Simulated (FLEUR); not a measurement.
# EuO (Fm-3m) in FLEUR: a series of runs

One crystal, EuO, is run at these levels: LDA; tasks: band structure, equation of state.

Everything below comes from runs of FLEUR MaX-R8.1 (later development tree). Logs are shortened: lines on timing, memory, paths and dates and some standing lists are left out, and cuts for length are marked.

**Experimental background.**

From a printed reference work, monograph, for a bulk crystal of EuO at 300 K: band gap 1.115 eV (optical).

The results are compared with them further down.

## Step 1: The crystal as given

It takes space group Fm-3m (No. 225, cubic). Conventional cell: a = 5.144 Å, b = 5.144 Å, c = 5.144 Å, α = 90.00°, β = 90.00°, γ = 90.00°. Eu (site symmetry m-3m) is surrounded by 6 O at 2.57 Å. Around O (site symmetry m-3m) lie 6 Eu at 2.57 Å.

## Step 2: Band structure, LDA, collinear spin, ferromagnetic start

Contents of inp.xml:

```xml
<?xml version="1.0" encoding="UTF-8" standalone="no"?>
<fleurInput fleurInputVersion="0.39">
   <comment>
      EuO                                                                                                 
   </comment>
   <calculationSetup>
      <cutoffs Kmax="4.1" Gmax="12.7" GmaxXC="12.7" numbands="0"/>
      <scfLoop itmax="60" minDistance="0.00001" maxIterBroyd="15" imix="Anderson" alpha="0.05" precondParam="0.0" spinf="2.0" sdNocoIR="T"/>
      <coreElectrons ctail="T" frcor="F" kcrel="0" coretail_lmax="0"/>
      <xcFunctional name="vwn" relativisticCorrections="F"/>
      <magnetism jspins="2"/>
      <soc l_soc="F" theta="0.0" phi="0.0" spav="F"/>
      <expertModes spex="0" secvar="F"/>
      <geometryOptimization l_f="F" forcealpha="1.0" forcemix="BFGS" epsdisp="0.00001" epsforce="0.00001"/>
      <ldaU l_linMix="F" mixParam="0.05" spinf="1.0"/>
   </calculationSetup>
   <cell>
      <bzIntegration valenceElectrons="23.0" mode="hist" fermiSmearingEnergy="0.00183747">
         <kPointListSelection listName="default-1"/>
         <!-- k-points included here -->
         <xi:include xmlns:xi="http://www.w3.org/2001/XInclude" href="kpts.xml"> </xi:include>
      </bzIntegration>
      <!-- symmetry operations included here -->
      <xi:include xmlns:xi="http://www.w3.org/2001/XInclude" href="sym.xml"> </xi:include>
      <bulkLattice scale="1.0">
[... 31 lines left out ...]
            <stateOccupation state="(2p3/2)" spinUp="1.333333" spinDown="1.333333"/>
         </electronConfig>
         <energyParameters s="2" p="2" d="3" f="4"/>
         <lo type="SCLO" l="0" n="2" eDeriv="2"/>
         <lo type="SCLO" l="1" n="2" eDeriv="2"/>
         <lo type="SCLO" l="2" n="3" eDeriv="2"/>
      </species>
   </atomSpecies>
   <atomGroups>
      <atomGroup species="Europium (7.000">
         <relPos label="                   1">.0000000000 .0000000000 .0000000000</relPos>
         <force calculate="T" relaxXYZ="TTT"/>
      </atomGroup>
      <atomGroup species="Oxygen (O)">
         <relPos label="                   2">1.000/2.000 1.000/2.000 1.000/2.000</relPos>
         <force calculate="T" relaxXYZ="TTT"/>
      </atomGroup>
   </atomGroups>
   <output dos="F" band="F" slice="F">
      <checks vchk="F" cdinf="F"/>
      <bandDOS minEnergy="-.5*Htr" maxEnergy="0.5*Htr" sigma="0.015" storeEVData="T"/>
      <vacuumDOS vacdos="F" integ="F" star="F" nstars="0" locx1="0.0" locy1="0.0" locx2="0.0" locy2="0.0" nstm="0" tworkf="0.0"/>
      <unfoldingBand unfoldBand="F" supercellX="1" supercellY="1" supercellZ="1"/>
      <plotting iplot="0" polar="F">
         <plot TwoD="T" vec1="  1.0  0.0  0.0" vec2="  0.0  1.0  0.0" vec3="  0.0  0.0  1.0" zero="  0.0  0.0  0.0" file="plot"/>
      </plotting>
      <chargeDensitySlicing numkpt="0" minEigenval="0.0" maxEigenval="0.0" nnne="0" pallst="F"/>
      <specialOutput eonly="F"/>
      <moessbauerParams electricFieldGradient="T" isomerShift="T" coreHyperfine="T" valenceHyperfine="T"/>
      <magneticCircularDichroism mcd="F" energyLo="-10.0" energyUp="0.0"/>
   </output>
  <!-- We include the file relax.xml here to enable relaxations (see documentation) -->
  <xi:include xmlns:xi="http://www.w3.org/2001/XInclude" href="relax.xml"> <xi:fallback/> </xi:include>
</fleurInput>
```

Contents of crystal.txt:

```
EuO
&input cartesian=F /
0.0000000000  2.5719500000  2.5719500000
2.5719500000  0.0000000000  2.5719500000
2.5719500000  2.5719500000  0.0000000000
1.8897261246
1.0 1.0 1.0

2
63 0.0000000000  0.0000000000  0.0000000000 : 7.000
8 0.5000000000  0.5000000000  0.5000000000

&kpt div1=9 div2=9 div3=9 gamma=T /
```

Contents of inp.xml (bands):

```
<?xml version="1.0" encoding="UTF-8" standalone="no"?>
<fleurInput fleurInputVersion="0.39">
   <comment>
      EuO                                                                                                 
   </comment>
   <calculationSetup>
      <cutoffs Kmax="4.1" Gmax="12.7" GmaxXC="12.7" numbands="0"/>
      <scfLoop itmax="60" minDistance="0.00001" maxIterBroyd="15" imix="Anderson" alpha="0.05" precondParam="0.0" spinf="2.0" sdNocoIR="T"/>
      <coreElectrons ctail="T" frcor="F" kcrel="0" coretail_lmax="0"/>
      <xcFunctional name="vwn" relativisticCorrections="F"/>
      <magnetism jspins="2"/>
      <soc l_soc="F" theta="0.0" phi="0.0" spav="F"/>
      <expertModes spex="0" secvar="F"/>
      <geometryOptimization l_f="F" forcealpha="1.0" forcemix="BFGS" epsdisp="0.00001" epsforce="0.00001"/>
      <ldaU l_linMix="F" mixParam="0.05" spinf="1.0"/>
   </calculationSetup>
   <cell>
      <bzIntegration valenceElectrons="23.0" mode="hist" fermiSmearingEnergy="0.00183747">
         <kPointListSelection listName="path-1"/>
         <!-- k-points included here -->
         <xi:include xmlns:xi="http://www.w3.org/2001/XInclude" href="kpts.xml"> </xi:include>
      </bzIntegration>
      <!-- symmetry operations included here -->
      <xi:include xmlns:xi="http://www.w3.org/2001/XInclude" href="sym.xml"> </xi:include>
      <bulkLattice scale="1.0">
         <bravaisMatrix>
[... 30 lines left out ...]
            <stateOccupation state="(2p3/2)" spinUp="1.333333" spinDown="1.333333"/>
         </electronConfig>
         <energyParameters s="2" p="2" d="3" f="4"/>
         <lo type="SCLO" l="0" n="2" eDeriv="2"/>
         <lo type="SCLO" l="1" n="2" eDeriv="2"/>
         <lo type="SCLO" l="2" n="3" eDeriv="2"/>
      </species>
   </atomSpecies>
   <atomGroups>
      <atomGroup species="Europium (7.000">
         <relPos label="                   1">.0000000000 .0000000000 .0000000000</relPos>
         <force calculate="T" relaxXYZ="TTT"/>
      </atomGroup>
      <atomGroup species="Oxygen (O)">
         <relPos label="                   2">1.000/2.000 1.000/2.000 1.000/2.000</relPos>
         <force calculate="T" relaxXYZ="TTT"/>
      </atomGroup>
   </atomGroups>
   <output dos="F" band="T" slice="F">
      <checks vchk="F" cdinf="F"/>
      <bandDOS minEnergy="-.5*Htr" maxEnergy="0.5*Htr" sigma="0.015" storeEVData="T"/>
      <vacuumDOS vacdos="F" integ="F" star="F" nstars="0" locx1="0.0" locy1="0.0" locx2="0.0" locy2="0.0" nstm="0" tworkf="0.0"/>
      <unfoldingBand unfoldBand="F" supercellX="1" supercellY="1" supercellZ="1"/>
      <plotting iplot="0" polar="F">
         <plot TwoD="T" vec1="  1.0  0.0  0.0" vec2="  0.0  1.0  0.0" vec3="  0.0  0.0  1.0" zero="  0.0  0.0  0.0" file="plot"/>
      </plotting>
      <chargeDensitySlicing numkpt="0" minEigenval="0.0" maxEigenval="0.0" nnne="0" pallst="F"/>
      <specialOutput eonly="F"/>
      <moessbauerParams electricFieldGradient="T" isomerShift="T" coreHyperfine="T" valenceHyperfine="T"/>
      <magneticCircularDichroism mcd="F" energyLo="-10.0" energyUp="0.0"/>
   </output>
  <!-- We include the file relax.xml here to enable relaxations (see documentation) -->
  <xi:include xmlns:xi="http://www.w3.org/2001/XInclude" href="relax.xml"> <xi:fallback/> </xi:include>
</fleurInput>
```

Potentials or basis: all-electron, FLAPW.

On the command line:

```console
inpgen -f crystal.txt -profile fastHighL
# inp.xml edited to the form shown
fleur_MPI
fleur_MPI   # second run, on inp.xml (bands)
```

Standard output:

```text
Welcome to FLEUR        (www.flapw.de)
      MaX-Release 8.1          (www.max-centre.eu)

 ========== k-point set info ==========
 Selected k-point list: default-1
 k-point list type: mesh
 9 x 9 x 9
 Number of k points: 35

 ------------Calculation Setup---------------------------
 Number of MPI-tasks      :            1
 Number of PE/node        :            1
 Number of OMP-threads    :            1
 Most efficient MPI parallelization for:
           1           5           7          35
 Additional eigenvalue parallelization possible
 Number of basis functions:          353
 Approximate size of matrices (H+S) per k-point:         0.002 GB
 --------------------------------------------------------
 Iteration:     1   Distance:      54.73522324 me/bohr^3
 Iteration:     2   Distance:      17.67813565 me/bohr^3
 Iteration:     3   Distance:      12.51929939 me/bohr^3
 Iteration:     4   Distance:       8.62531152 me/bohr^3
 Iteration:     5   Distance:       5.22862885 me/bohr^3
 Iteration:     6   Distance:       8.52134922 me/bohr^3
 Iteration:     7   Distance:       2.15485825 me/bohr^3
 Iteration:     8   Distance:       1.61790736 me/bohr^3
 Iteration:     9   Distance:       0.73744903 me/bohr^3
 Iteration:    10   Distance:       0.45137797 me/bohr^3
 Iteration:    11   Distance:       0.33543523 me/bohr^3
 Iteration:    12   Distance:       0.26632138 me/bohr^3
 Iteration:    13   Distance:       0.06332418 me/bohr^3
 Iteration:    14   Distance:       0.02624226 me/bohr^3
 Iteration:    15   Distance:       0.00464332 me/bohr^3
 Iteration:    16   Distance:       0.00316860 me/bohr^3
 Iteration:    17   Distance:       0.00128480 me/bohr^3
 Iteration:    18   Distance:       0.00068154 me/bohr^3
 Iteration:    19   Distance:       0.00018902 me/bohr^3
 Iteration:    20   Distance:       0.00030274 me/bohr^3
 Iteration:    21   Distance:       0.00016329 me/bohr^3
 Iteration:    22   Distance:       0.00002975 me/bohr^3
 Iteration:    23   Distance:       0.00000387 me/bohr^3

 ********************************************************************
 Run finished successfully
 Stop message:
   all done
 ********************************************************************
```

It took 57 s on 1 thread of Arm Neoverse V2, shared host; peak memory 0.06 GiB.

What came out:

```yaml
Free_energy: -297150.6308 eV
Band_gap_along_the_path: none (metal or under the smearing width)
Net_moment: 6.93 μB per cell
Site_moments: Eu +6.76; O -0.08 μB
Valence_electrons_inside_the_program's_atomic_spheres: Eu 14.93; O 5.52 (radii Eu 2.66, O 1.77 bohr)
```

Levels at the corners of the path, in eV from the Fermi level:
Spin up:
```tsv
point	band 11	band 12	band 13	band 14	band 15	band 16	band 17	band 18
Γ	-0.26	-0.26	-0.26	0.03	0.03	0.03	1.63	1.63
X	-0.42	-0.38	-0.38	-0.32	-0.07	-0.07	3.41	5.71
W	-0.41	-0.41	-0.32	-0.31	-0.29	1.92	1.92	4.25
K	-0.45	-0.39	-0.36	-0.31	-0.20	0.75	3.80	4.42
Γ	-0.26	-0.26	-0.26	0.03	0.03	0.03	1.63	1.63
L	-0.50	-0.31	-0.31	-0.30	-0.25	2.29	4.37	4.37
U	-0.45	-0.39	-0.36	-0.31	-0.20	0.75	3.80	4.42
W	-0.41	-0.41	-0.32	-0.31	-0.29	1.92	1.92	4.25
L	-0.50	-0.31	-0.31	-0.30	-0.25	2.29	4.37	4.37
K	-0.45	-0.39	-0.36	-0.31	-0.20	0.75	3.80	4.42
U	-0.45	-0.39	-0.36	-0.31	-0.20	0.75	3.80	4.42
X	-0.42	-0.38	-0.38	-0.32	-0.07	-0.07	3.41	5.71
```
Spin down:
```
point  band 5  band 6  band 7  band 8  band 9  band 10  band 11  band 12
    Γ  -17.50   -3.77   -3.77   -3.77    0.40     2.58     2.58     2.58
    X  -17.94   -3.81   -3.71   -3.71   -0.46     3.84     3.94     4.06
    W  -16.80   -4.85   -3.91   -3.91    2.11     2.11     3.99     3.99
    K  -17.00   -4.58   -4.23   -3.90    1.00     3.43     3.86     3.99
    Γ  -17.50   -3.77   -3.77   -3.77    0.40     2.58     2.58     2.58
    L  -16.13   -5.84   -4.85   -4.85    2.88     3.37     3.83     3.83
    U  -17.00   -4.58   -4.23   -3.90    1.00     3.43     3.86     3.99
    W  -16.80   -4.85   -3.91   -3.91    2.11     2.11     3.99     3.99
    L  -16.13   -5.84   -4.85   -4.85    2.88     3.37     3.83     3.83
    K  -17.00   -4.58   -4.23   -3.90    1.00     3.43     3.86     3.99
    U  -17.00   -4.58   -4.23   -3.90    1.00     3.43     3.86     3.99
    X  -17.94   -3.81   -3.71   -3.71   -0.46     3.84     3.94     4.06
```

Core levels (eV from the Fermi level):
| atom | levels |
| --- | --- |
| 1 Eu | 1s1/2 -48271.1, 2s1/2 -7920.1, 2p1/2 -7516.2, 2p3/2 -6869.0, 3s1/2 -1739.9, 3p1/2 -1565.1, 3p3/2 -1433.3, 4s1/2 -343.6, 3d3/2 -1129.6, 3d5/2 -1100.9, 4p1/2 -276.1, 4p3/2 -246.8, 4d3/2 -135.5, 4d5/2 -130.3 |
| 2 O | 1s1/2 -502.9 |

Caveat: spin-orbit coupling is left out, which moves the levels of the heavy elements; a cell with one magnetic atom can't hold antiferromagnetic order, which such compounds often take; without U or exact exchange the f levels are misplaced, which can close gaps and shift moments and volumes. The state reached can hang on the start; a lower one may exist.

## Step 3: Equation of state, LDA, collinear spin, ferromagnetic start, 15.99 Å³/atom (volume scaled by 0.94)

Changes to inp.xml since step 2:

```diff
@@ -6,3 +6,3 @@
    <calculationSetup>
-      <cutoffs Kmax="4.1" Gmax="12.7" GmaxXC="12.7" numbands="0"/>
+      <cutoffs Kmax="4.19" Gmax="13.0" GmaxXC="13.0" numbands="0"/>
       <scfLoop itmax="60" minDistance="0.00001" maxIterBroyd="15" imix="Anderson" alpha="0.05" precondParam="0.0" spinf="2.0" sdNocoIR="T"/>
@@ -24,3 +24,3 @@
       <xi:include xmlns:xi="http://www.w3.org/2001/XInclude" href="sym.xml"> </xi:include>
-      <bulkLattice scale="1.0">
+      <bulkLattice scale="0.9795861087">
          <bravaisMatrix>
@@ -34,3 +34,3 @@
       <species name="Europium (7.000" element="Eu" atomicNumber="63">
-         <mtSphere radius="2.66" gridPoints="879" logIncrement="0.015"/>
+         <mtSphere radius="2.65" gridPoints="879" logIncrement="0.015"/>
          <atomicCutoffs lmax="11" lnonsphr="8"/>
@@ -50,3 +50,3 @@
       <species name="Oxygen (O)" element="O" atomicNumber="8">
-         <mtSphere radius="1.77" gridPoints="585" logIncrement="0.018"/>
+         <mtSphere radius="1.72" gridPoints="585" logIncrement="0.018"/>
          <atomicCutoffs lmax="8" lnonsphr="6"/>
```

Potentials or basis: all-electron, FLAPW.

On the command line:

```console
inpgen -f crystal.txt -profile fastHighL
# inp.xml edited to the form shown
fleur_MPI
```

Standard output:

```text
Welcome to FLEUR        (www.flapw.de)
      MaX-Release 8.1          (www.max-centre.eu)

 ========== k-point set info ==========
 Selected k-point list: default-1
 k-point list type: mesh
 9 x 9 x 9
 Number of k points: 35

 ------------Calculation Setup---------------------------
 Number of MPI-tasks      :            1
 Number of PE/node        :            1
 Number of OMP-threads    :            1
 Most efficient MPI parallelization for:
           1           5           7          35
 Additional eigenvalue parallelization possible
 Number of basis functions:          353
 Approximate size of matrices (H+S) per k-point:         0.002 GB
 --------------------------------------------------------
 Iteration:     1   Distance:      59.35100622 me/bohr^3
 Iteration:     2   Distance:      19.42275997 me/bohr^3
 Iteration:     3   Distance:      12.85227549 me/bohr^3
 Iteration:     4   Distance:       9.12029208 me/bohr^3
 Iteration:     5   Distance:       6.61921518 me/bohr^3
 Iteration:     6   Distance:       8.67291630 me/bohr^3
 Iteration:     7   Distance:       1.14999895 me/bohr^3
 Iteration:     8   Distance:       1.10772934 me/bohr^3
 Iteration:     9   Distance:       0.81265661 me/bohr^3
 Iteration:    10   Distance:       0.35229047 me/bohr^3
 Iteration:    11   Distance:       0.49349519 me/bohr^3
 Iteration:    12   Distance:       0.24861840 me/bohr^3
 Iteration:    13   Distance:       0.05679033 me/bohr^3
 Iteration:    14   Distance:       0.03019405 me/bohr^3
 Iteration:    15   Distance:       0.00097457 me/bohr^3
 Iteration:    16   Distance:       0.00089820 me/bohr^3
 Iteration:    17   Distance:       0.00078106 me/bohr^3
 Iteration:    18   Distance:       0.00039576 me/bohr^3
 Iteration:    19   Distance:       0.00012237 me/bohr^3
 Iteration:    20   Distance:       0.00005300 me/bohr^3
 Iteration:    21   Distance:       0.00002954 me/bohr^3
 Iteration:    22   Distance:       0.00001893 me/bohr^3
 Iteration:    23   Distance:       0.00000257 me/bohr^3

 ********************************************************************
 Run finished successfully
 Stop message:
   all done
 ********************************************************************
```

out.xml (last iteration):

```text
<iteration numberForCurrentRun="   23" overallNumber="   23">
         <energyParameters units="Htr">
            <atomicEP atomType="1" spin="1" branch="6s" branchLowest="-1.04" branchHighest="2.55" value="0.3032078684"/>
            <atomicEP atomType="1" spin="1" branch="5p" branchLowest="-8.98" branchHighest="-0.16" value="-0.2933476221"/>
            <atomicEP atomType="1" spin="1" branch="5d" branchLowest="-4.46" branchHighest="1.12" value="0.4187242395"/>
            <atomicEP atomType="1" spin="1" branch="4f" branchLowest="-9.99" branchHighest="0.42" value="0.3980664825"/>
[... 171 lines left out ...]
            <chargeDensity spin="1" distance="0.0000021150"/>
            <chargeDensity spin="2" distance="0.0000011975"/>
            <overallChargeDensity distance="0.0000022859"/>
            <spinDensity distance="0.0000025670"/>
         </densityConvergence>
      </iteration>
```

Run time: 52 s. Hardware: 1 thread of Arm Neoverse V2, shared host; peak memory 0.08 GiB.

Results:

- Free energy: -297150.7667 eV
- Band gap on the k mesh: none (metal or under the smearing width)
- Net moment: 6.88 μB per cell
- Site moments: Eu +6.71; O -0.08 μB
- Valence electrons inside the program's atomic spheres: Eu 14.97; O 5.42 (radii Eu 2.65, O 1.72 bohr)

Caveat: spin-orbit coupling is left out, which moves the levels of the heavy elements; a cell with one magnetic atom can't hold antiferromagnetic order, which such compounds often take; without U or exact exchange the f levels are misplaced, which can close gaps and shift moments and volumes.

## Step 4: Equation of state, LDA, collinear spin, ferromagnetic start, 16.33 Å³/atom (volume scaled by 0.96)

Changes to inp.xml since step 3:

```diff
@@ -24,3 +24,3 @@
       <xi:include xmlns:xi="http://www.w3.org/2001/XInclude" href="sym.xml"> </xi:include>
-      <bulkLattice scale="0.9795861087">
+      <bulkLattice scale="0.9864848297">
          <bravaisMatrix>
```

On the command line:

```console
inpgen -f crystal.txt -profile fastHighL
# inp.xml edited to the form shown
fleur_MPI
```

Wall time 58 s (1 thread of Arm Neoverse V2, shared host); peak memory 0.09 GiB.

It converged, with:

```yaml
Free_energy: -297150.7274 eV
Band_gap_on_the_k_mesh: none (metal or under the smearing width)
Net_moment: 6.90 μB per cell
Site_moments: Eu +6.73; O -0.08 μB
Valence_electrons_inside_the_program's_atomic_spheres: Eu 14.95; O 5.41 (radii Eu 2.65, O 1.72 bohr)
```

Caveat: spin-orbit coupling is left out, which moves the levels of the heavy elements; a cell with one magnetic atom can't hold antiferromagnetic order, which such compounds often take; without U or exact exchange the f levels are misplaced, which can close gaps and shift moments and volumes.

## Step 5: Equation of state, LDA, collinear spin, ferromagnetic start, 17.01 Å³/atom

Changes to inp.xml since step 4:

```diff
@@ -24,3 +24,3 @@
       <xi:include xmlns:xi="http://www.w3.org/2001/XInclude" href="sym.xml"> </xi:include>
-      <bulkLattice scale="0.9864848297">
+      <bulkLattice scale="1.0000000000">
          <bravaisMatrix>
```

On the command line:

```console
inpgen -f crystal.txt -profile fastHighL
# inp.xml edited to the form shown
fleur_MPI
```

Wall time 58 s (1 thread of Arm Neoverse V2, shared host); peak memory 0.09 GiB.

The run converged. Its results:

```yaml
Free_energy: -297150.6290 eV
Band_gap_on_the_k_mesh: none (metal or under the smearing width)
Net_moment: 6.93 μB per cell
Site_moments: Eu +6.75; O -0.08 μB
Valence_electrons_inside_the_program's_atomic_spheres: Eu 14.91; O 5.39 (radii Eu 2.65, O 1.72 bohr)
```

Caveat: spin-orbit coupling is left out, which moves the levels of the heavy elements; a cell with one magnetic atom can't hold antiferromagnetic order, which such compounds often take; without U or exact exchange the f levels are misplaced, which can close gaps and shift moments and volumes.

## Step 6: Equation of state, LDA, collinear spin, ferromagnetic start, 17.69 Å³/atom (volume scaled by 1.04)

Changes to inp.xml since step 5:

```diff
@@ -24,3 +24,3 @@
       <xi:include xmlns:xi="http://www.w3.org/2001/XInclude" href="sym.xml"> </xi:include>
-      <bulkLattice scale="1.0000000000">
+      <bulkLattice scale="1.0131594038">
          <bravaisMatrix>
```

Potentials or basis: all-electron, FLAPW.

On the command line:

```console
inpgen -f crystal.txt -profile fastHighL
# inp.xml edited to the form shown
fleur_MPI
```

It took 63 s on 1 thread of Arm Neoverse V2, shared host; peak memory 0.09 GiB.

The run converged. Its results:

| Quantity | Value |
| --- | --- |
| Free energy | -297150.5103 eV |
| Band gap on the k mesh | none (metal or under the smearing width) |
| Net moment | 6.96 μB per cell |
| Site moments | Eu +6.77; O -0.08 μB |
| Valence electrons inside the program's atomic spheres | Eu 14.88; O 5.37 (radii Eu 2.65, O 1.72 bohr) |

Caveat: spin-orbit coupling is left out, which moves the levels of the heavy elements; a cell with one magnetic atom can't hold antiferromagnetic order, which such compounds often take; without U or exact exchange the f levels are misplaced, which can close gaps and shift moments and volumes.

(Continued in part 2 of 2.)
